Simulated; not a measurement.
# Does relaxation matter for the field gradients of BaN2O6?

Start: a structure deposited in the COD, taken as it stands.

```cif
data_structure
_symmetry_space_group_name_H-M 'P 1'
_symmetry_Int_Tables_number 1
_cell_length_a 8.1260
_cell_length_b 8.1260
_cell_length_c 8.1260
_cell_angle_alpha 90.000
_cell_angle_beta 90.000
_cell_angle_gamma 90.000
_cell_volume 536.58
loop_
_atom_site_label
_atom_site_type_symbol
_atom_site_fract_x
_atom_site_fract_y
_atom_site_fract_z
_atom_site_occupancy
Ba1 Ba 0.00000 0.00000 0.00000 1
Ba2 Ba 0.50000 0.00000 0.50000 1
Ba3 Ba 0.50000 0.50000 0.00000 1
Ba4 Ba 0.00000 0.50000 0.50000 1
N5 N 0.34790 0.34790 0.34790 1
N6 N 0.15210 0.65210 0.84790 1
N7 N 0.84790 0.15210 0.65210 1
N8 N 0.65210 0.84790 0.15210 1
N9 N 0.64640 0.64640 0.64640 1
N10 N 0.85360 0.35360 0.14640 1
N11 N 0.14640 0.85360 0.35360 1
N12 N 0.35360 0.14640 0.85360 1
O13 O 0.27300 0.28040 0.46860 1
O14 O 0.22700 0.71960 0.96860 1
O15 O 0.77300 0.21960 0.53140 1
O16 O 0.72700 0.78040 0.03140 1
O17 O 0.46860 0.27300 0.28040 1
O18 O 0.96860 0.22700 0.71960 1
O19 O 0.53140 0.77300 0.21960 1
O20 O 0.03140 0.72700 0.78040 1
O21 O 0.28040 0.46860 0.27300 1
O22 O 0.71960 0.96860 0.22700 1
O23 O 0.21960 0.53140 0.77300 1
O24 O 0.78040 0.03140 0.72700 1
O25 O 0.70210 0.69650 0.51530 1
O26 O 0.79790 0.30350 0.01530 1
O27 O 0.20210 0.80350 0.48470 1
O28 O 0.29790 0.19650 0.98470 1
O29 O 0.51530 0.70210 0.69650 1
O30 O 0.01530 0.79790 0.30350 1
O31 O 0.48470 0.20210 0.80350 1
O32 O 0.98470 0.29790 0.19650 1
O33 O 0.69650 0.51530 0.70210 1
O34 O 0.30350 0.01530 0.79790 1
O35 O 0.80350 0.48470 0.20210 1
O36 O 0.19650 0.98470 0.29790 1
```

Atoms are numbered from 1 in the order listed; like atoms form one site, named after its first atom.

The numbers come from a DFT calculation (PBE, plane waves and PAW, scalar-relativistic, 420 eV cutoff, Γ-centred 3×3×3 k-points, Fermi–Dirac smearing 0.02 eV).

The largest force at the start is 3.1 eV/Å. Relaxing the ions at fixed cell moves them by 0.157 Å at most (atom 14, O) and 0.124 Å rms.

```csv
site,atom,moved (Å),first shell before,first shell after,V_zz before (10²¹ V/m²),η before
Ba,1,0.002,12 O at 2.86–2.97 Å,12 O at 2.88–2.94 Å,-2.58,0.00
N5,5,0.056,3 O at 1.28 Å,3 O at 1.26 Å,-1.40,0.00
N9,9,0.016,3 O at 1.23 Å,3 O at 1.26 Å,-0.61,0.00
O13,13,0.157,1 N at 1.28 Å,1 N at 1.26 Å,21.4,0.68
O25,25,0.143,1 N at 1.23 Å,1 N at 1.26 Å,19.72,0.76
```

Problem. What are V_zz and η after the relaxation?

Solution. 

```json
{"site": "Ba", "atom": "1", "V_zz after": "-2.19", "η after": "0.00", "change of V_zz": "+0.39"}
{"site": "N5", "atom": "5", "V_zz after": "-1.13", "η after": "0.00", "change of V_zz": "+0.27"}
{"site": "N9", "atom": "9", "V_zz after": "-1.13", "η after": "0.00", "change of V_zz": "-0.52"}
{"site": "O13", "atom": "13", "V_zz after": "20.7", "η after": "0.71", "change of V_zz": "-0.70"}
{"site": "O25", "atom": "25", "V_zz after": "20.7", "η after": "0.71", "change of V_zz": "+0.96"}
```

The largest change of V_zz is on O25, from 19.72 to 20.7. In per cent, |V_zz| changes by -15 on Ba, -19 to +86 on N, -3 to +5 on O (all sites that start above 0.5). Forces this large mark an entry whose positions are poorly determined or wrongly transcribed.

Without spin–orbit coupling (the program notes it for Ba) the gradients can shift by some per cent, and by up to a factor of two, as the program warns.
Before: The database positions are far from the calculated equilibrium, so these values describe the entry as written and may be far from the real compound's.
After: The database positions were far from equilibrium, so the relaxed structure may not be the compound's real one.

Of two timed runs behind this (inputs of 36 atoms), the shorter took 26 s of wall time and the longer 92 s, on one thread of AMD EPYC 9R45 (Zen 5). Launch command: `dft run input.yaml --threads 1 --pin off --max-ram 3072MiB --backend cpu --events-out ev --progress --plain --runs-dir out`. The hosts were shared, so the times are rough. The program was a development build.
